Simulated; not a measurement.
**ZrO$_{2}$: strain and displacement**

```xyz
6
Lattice="3.5961 0.0000 0.0000 0.0000 3.5961 0.0000 0.0000 0.0000 5.1770" Properties=species:S:1:pos:R:3 pbc="T T T"
Zr    0.0000    0.0000    0.0000
Zr    1.7980    1.7980    2.5885
O     0.0000    1.7980    1.0509
O     0.0000    1.7980    3.6394
O     1.7980    0.0000    1.5376
O     1.7980    0.0000    4.1261
```

Atom numbers follow the list: Zr1, Zr2, O3, O4, O5, O6.

The cell comes from COD entry 2300612, which wasn't checked; take it as a given geometry.

Theory: DFT, PBE, all-electron LAPW, scalar-relativistic.

Numerical set-up: a Γ-centred 6×6×4 k mesh, Fermi–Dirac smearing of 0.01 eV, basis error target 0.5 meV/atom, no spin polarisation.

The unchanged cell is at 5.24 GPa.

Semilocal functionals give too small gaps.

x, y and z are the Cartesian axes of the cell as listed; fractional coordinates follow a strain, and an engineering shear is twice the off-diagonal strain component.

With equal xy, yz and zx engineering shear strains of -2 %: energy change +5 meV/atom; stress change (xx, yy, zz, yz, xz, xy) 0.24, 0.24, 0.24, 1.83, 1.83, 3.48 GPa, compression positive; change of the force on Zr1 (0.196, -0.196, 0.000) eV/Å; gap on the k mesh 4.03 → 4.00 eV.

With this change (equal xy, yz and zx engineering shear strains of +1 %), what becomes of the energy and stress and forces and gap?

Energy change +1 meV/atom; stress change (xx, yy, zz, yz, xz, xy) 0.06, 0.06, 0.06, -0.89, -0.89, -1.70 GPa, compression positive; change of the force on Zr1 (-0.098, 0.098, 0.000) eV/Å; gap on the k mesh 4.03 → 4.02 eV.

With this change (equal xy, yz and zx engineering shear strains of +3 %), what becomes of the energy and stress and forces and gap?

Energy change +11 meV/atom; stress change (xx, yy, zz, yz, xz, xy) 0.54, 0.54, 0.52, -2.63, -2.63, -5.05 GPa, compression positive; change of the force on Zr1 (-0.291, 0.291, 0.000) eV/Å; gap on the k mesh 4.03 → 3.98 eV.

With equal xy, yz and zx engineering shear strains of -3 %: energy change +12 meV/atom; stress change (xx, yy, zz, yz, xz, xy) 0.53, 0.53, 0.56, 2.79, 2.79, 5.25 GPa, compression positive; change of the force on Zr1 (0.295, -0.295, 0.000) eV/Å; gap on the k mesh 4.03 → 3.96 eV.

With equal xy, yz and zx engineering shear strains of -1 %: energy change +1 meV/atom; stress change (xx, yy, zz, yz, xz, xy) 0.06, 0.06, 0.06, 0.91, 0.91, 1.73 GPa, compression positive; change of the force on Zr1 (0.098, -0.098, 0.000) eV/Å; gap on the k mesh 4.03 → 4.02 eV.

With this change (equal xy, yz and zx engineering shear strains of +2 %), what becomes of the energy and stress and forces and gap?

Energy change +5 meV/atom; stress change (xx, yy, zz, yz, xz, xy) 0.24, 0.24, 0.23, -1.76, -1.76, -3.39 GPa, compression positive; change of the force on Zr1 (-0.195, 0.195, 0.000) eV/Å; gap on the k mesh 4.03 → 4.00 eV.

Timing: 7 timed runs behind this (inputs of 6 atoms) took 28 to 35 s of wall time each (median 33 s), on 2 threads of Intel Xeon 6975P-C (Granite Rapids) or Intel Xeon Platinum 8488C (Sapphire Rapids). Launch command: `dft run input.yaml --threads 2 --pin off --max-ram 6144MiB --backend cpu --events-out ev --progress --plain --runs-dir out`. The hosts were shared, and the program was a development build.
